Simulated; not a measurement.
# Point defect: Se on an As site in GaAs

Level of theory: DFT LDA, scalar-relativistic, plane waves, PAW. Settings: 420 eV cutoff, 2×2×2 k-mesh, Gaussian smearing of 0.02 eV, collinear spin in charge 0 alone.

Host crystal, relaxed:

```
Ga As
1.0
     0.00000    2.80169    2.80169
     2.80169    0.00000    2.80169
     2.80169    2.80169    0.00000
Ga As
1 1
Cartesian
  0.0000 0.0000 0.0000
  4.2025 4.2025 4.2025
```

Supercell of 54 atoms, rows in host cell vectors: 0 3 0; 0 0 3; 3 0 0. Atoms relax at the host's cell from a start displaced at random by 0.06 Å near the defect, so other minima may exist. The cell is small, so energies carry finite-size errors of tenths of an eV. The host's Kohn–Sham gap is 0.49 eV. Charged cells are corrected for image charges with the computed static dielectric tensor (mean 15.8) and aligned with the host's potential at far atoms (alignment terms reach 0.00 eV). No band-filling term is added, and the Fermi level counts from the host's valence band top.

Starting moments were lost in some runs.

Defect: Se on an As site set at (0.750, 0.750, 0.750) of the host cell. Before relaxation its nearest neighbours are 4 Ga at 2.43 Å.

| charge | over the neutral state (eV) | moment (μB) | largest move (Å) | atoms near the site |
| --- | --- | --- | --- | --- |
| +1 | -0.61 | 0.00 | 0.11 | 4 Ga at 2.53 Å |
| 0 | 0.00 | 0.00 | 0.10 | 4 Ga at 2.52 Å |

Among the charges computed the stable one is +1 at the valence band top and stays so across the gap. In charge 0 the extra carrier would gain by moving to a band edge of the host, so it isn't bound in the gap. In charge 0 the cell has partly filled bands: a level of the defect may be part filled, the carrier may sit in the host's bands, or levels may cross between the k points, so transitions that involve it are doubtful.

Cost: 3 runs of about 3 core-hours in all, on Intel Xeon Processor @ 2.50GHz (Skylake/Cascade Lake) (shared hosts).